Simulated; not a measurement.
## Pd: the effect of functional

Crystal: Pd.

```xyz
2
Lattice="2.8203 0.0000 0.0000 -1.4101 2.4424 0.0000 0.0000 0.0000 4.6898" Properties=species:S:1:pos:R:3 pbc="T T T"
Pd    0.0000    1.6283    1.1725
Pd    1.4101    0.8141    3.5174
```

This isn't the form of Pd at room conditions, which is fcc.

The cell isn't the ideal one: volume scaled by 1.04.

Alike in all runs:

* Program: an electronic-structure code
* Task: single point
* Potentials or basis: all-electron LAPW, scalar-relativistic
* Cutoff: 252 eV (chosen from the basis error)
* Basis error allowed: 0.001 eV/atom
* k mesh: 11 × 11 × 6
* Occupations: fermi-dirac, width 0.05 eV
* Spin: no spin polarisation

| functional | pressure (GPa) |
| --- | --- |
| LDA | -20.3 |
| PBEsol | ? |
| r2SCAN | -10.7 |

Task: What does the run with functional PBEsol give?

Result: Pressure -15.3 GPa.

Runs at the PBE level aren't shown here.

Wall-clock times with 2 atoms in the input: PBEsol single point, 19 s; LDA single point, 20 s; r2SCAN single point, 34 s. They ran on one thread of Intel Xeon at 2.7 GHz. The times give a sense of scale, and aren't a controlled comparison. The hosts were shared, and the program was a development build.
